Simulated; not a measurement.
InPS4: all-electron results

```
In P S
1.0
    -2.81150    2.81150    4.52900
     2.81150   -2.81150    4.52900
     2.81150    2.81150   -4.52900
In P S
1 1 4
Direct
  0.00000 0.00000 0.00000
  0.25000 0.75000 0.50000
  0.36910 0.43590 0.54460
  0.56410 0.10870 0.93320
  0.89130 0.82450 0.45540
  0.17550 0.63090 0.06680
```

Atom numbers follow the list: In1, P2, S3, S4, S5, S6.

The cell is COD entry 2106498, as deposited and not checked against the literature; nothing was relaxed.

No spin–orbit coupling, which matters for the heavy atoms here.

All numbers are computed: DFT, PBE, all-electron LAPW, scalar-relativistic; DFT, PBE, PAW with the program's default frozen-core files, scalar-relativistic.

For LAPW: a Γ-centred 4×4×5 k mesh, Fermi–Dirac smearing of 0.01 eV, basis error target 1 meV/atom, no spin polarisation; this mesh doesn't keep the crystal's whole symmetry, which leaves small spurious terms. PAW takes a cutoff of 420 eV at this cell. The runs share mesh, smearing and spin set-up. Values come from LAPW unless marked.

* Largest force: 0.314 eV/Å on S6
* Volume per atom: 161.1 bohr³

**Question.** Give the computed value. Band gap.

**Answer.** 2.46 eV, indirect from X (0, 0, 0.5) to Γ.

**Question.** Smallest direct gap on the path: what does the calculation give?

**Answer.** 2.56 eV.

**Question.** Löwdin charges (with 0.48 e of the cell spilling out of the atomic basis, so their sizes and signs hang on that basis): what does the calculation give?

**Answer.** In1 0.48, P2 0.90, S3 -0.23 e.

**Question.** Predict this quantity. Bader charges (from the PAW run).

**Answer.** In1 +1.25, P2 +1.43, S3 -0.67 e.

**Question.** Stress xx, yy, zz (compression positive): what does the calculation give?

**Answer.** 3.49, 3.49, 2.82 GPa.

**Question.** Predict this quantity. Pressure at this cell.

**Answer.** 3.27 GPa.

Of two timed runs behind this (inputs of 6 atoms), the shorter took 48 s of wall time and the longer 2.1 min, on 2 threads (processor not recorded). The program was a development build.
